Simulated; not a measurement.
Runs of the program on MnAu. It takes space group Pm-3m (No. 221, cubic). Conventional cell: a = 3.208 Å, b = 3.208 Å, c = 3.208 Å, α = 90.00°, β = 90.00°, γ = 90.00°. Around Au (site symmetry m-3m) lie 8 Mn at 2.78 Å. Mn (site symmetry m-3m) has 8 Au at 2.78 Å as nearest neighbours. The cell comes from a database or a generator and needn't be the stable form of this composition.

```tsv
spin	fixed moment (μB)	pressure (GPa)	moment (μB)
collinear, ferromagnetic start	6.0	(b)	6.00
collinear, ferromagnetic start	8.0	57.7	8.00
collinear, ferromagnetic start	4.0	-0.3	4.00
collinear, program default start	0.0	-17.8	0.00
collinear, ferromagnetic start	1.0	-15.7	1.00
collinear, ferromagnetic start	5.0	8.1	5.00
collinear, ferromagnetic start	3.0	(a)	3.00
collinear, ferromagnetic start	2.0	-12.1	2.00
```

Alike in all rows: task single point; level PBE; potentials or basis built-in PAW; cell as given; k mesh 7 × 7 × 7; cutoff (eV) 420; smearing fermi-dirac 0.05 eV.

Problem. Estimate the missing entries.

Solution. (a) -6.6; (b) 19.5.

Caveats: the total moment is fixed, so each spin has its own Fermi level; the thresholds are loose for stress; the pressure on the cell as given is tens of GPa (some runs).

Cost: 8 timed runs behind this (PBE single point; inputs of 2 atoms) needed 1.3 to 2.4 s of wall time each (median 1.7 s), on 2 threads of Arm Neoverse V1. Launch command: `dft run input.yaml --threads 2 --pin off --max-ram 5632MiB --backend cpu --events-out ev --progress --plain --runs-dir out`. The hosts were shared with other jobs. The program was a development build.
